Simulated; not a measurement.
TePdSe: the change of energy above lowest point and pressure with volume scale

Results calculated with an electronic-structure code, not measured. Free energy against uniform scaling of the volume at fixed shape and fractions; periodic cell, basis, potentials, k mesh and filling as listed.

The cell before it is scaled or strained (space group P3m1, No. 156):
```
cell vectors (Å)
   3.9274     0.0000     0.0000
  -1.9637     3.4013     0.0000
   0.0000     0.0000     5.0289
atoms (fractions of the cell vectors)
Te  0.00000  0.00000  0.73055
Pd  0.33333  0.66667  0.00891
Se  0.66667  0.33333  0.26054
```

Settings of every row: functional PBEsol; dispersion none; potentials PAW; wave cutoff 500 eV; density cutoff 2000 eV; k mesh 9x9x6; k shift 0x0x0; occupations gaussian; smearing width 0.1 eV; spin none.

Limits: coarse k mesh, up to 40 meV an atom off; no spin-orbit coupling, which can matter with elements this heavy; the cell comes from a prototype or a list of computed structures and needn't be the stable phase.

| row | volume scale | V (Å³/atom) | energy above lowest point (meV/atom) | pressure (GPa) |
| --- | --- | --- | --- | --- |
| 1 | 0.9 | 20.153 | 41.3 | 9.28 |
| 2 | 0.925 | 20.713 | 15.7 | 5.46 |
| 3 | 0.95 | 21.273 | ? | ? |
| 4 | 0.975 | 21.833 | 0 | -0.64 |
| 5 | 1 | 22.392 | 6.6 | -3.05 |
| 6 | 1.025 | 22.952 | 20.9 | -5.12 |
| 7 | 1.05 | 23.512 | 42 | -6.89 |
| 8 | 1.075 | 24.072 | 68.8 | -8.39 |
| 9 | 1.1 | 24.632 | 100.4 | -9.67 |

Question: what energy above lowest point and pressure should row 3 give?

Worked fit of energy above lowest point. Take u = (V_r/V)^(2/3) − 1 with V_r = 22.672 Å³ an atom, which is twice the finite (Eulerian) strain; such expansions in the strain, on which the Birch-Murnaghan equation of state is built, carry the rest volume and the bulk modulus. The shown rows have u = 0.08168, 0.0621, 0.02546, 0.00832, -0.00815, -0.02396, -0.03916, -0.05378. Least squares give energy above lowest point = 12.86 − 875.9 × u + 14384 × u² + 7382 × u³ meV/atom; a parabola predicts inner rows, each left out in turn, worse (root mean square 0.53 against 0.038 meV/atom). The rows lie off it by 0.0, 0.0, 0.0, 0.0, -0.1, 0.0, 0.0, 0.0. Its lowest point lies at u = 0.0298, or V = 21.7 Å³ an atom, and the curvature there gives the bulk modulus at fixed shape and fractions, B = (4/9)(1 + u)² E″(u)/V = 105 GPa. Letting shape and atoms relax would as a rule lower it, by much in layered, chain or molecular crystals. The withheld row has u = 0.04338, so the fit gives 12.86 − 875.9 × (0.04338) + 14384 × (0.04338)² + 7382 × (0.04338)³ = 2.5 meV/atom.

The calculation gave 2.6 meV/atom. The fit lies 0.1 meV/atom (3.8 % of the value, 0.1 % of the column's range) below it, one unit of the last digit.

Worked fit of pressure. Take u = (V_r/V)^(2/3) − 1 with V_r = 22.672 Å³ an atom, which is twice the finite (Eulerian) strain; such expansions in the strain, on which the Birch-Murnaghan equation of state is built, carry the rest volume and the bulk modulus. The shown rows have u = 0.08168, 0.0621, 0.02546, 0.00832, -0.00815, -0.02396, -0.03916, -0.05378. Least squares give pressure = −4.126 + 125.51 × u + 439.3 × u² + 410 × u³ GPa; a parabola predicts inner rows, each left out in turn, worse (root mean square 0.03 against 0.0025 GPa). All shown rows lie on it to the printed digit. The pressure vanishes at u = 0.0297, or V = 21.7 Å³ an atom, and there the bulk modulus at fixed shape and fractions is B = −V dP/dV = (2/3)(1 + u) dP/du = 105 GPa. Letting shape and atoms relax would as a rule lower it, by much in layered, chain or molecular crystals. The withheld row has u = 0.04338, so the fit gives −4.126 + 125.51 × (0.04338) + 439.3 × (0.04338)² + 410 × (0.04338)³ = 2.18 GPa.

The calculation gave 2.18 GPa. The fit meets it to the printed digit.

Time and hardware: 9 timed runs behind this (inputs of 3 atoms) needed 11 to 14 s of wall time each (median 13 s), on one thread of Arm Neoverse V2. The hosts were shared, and the program was a development build.
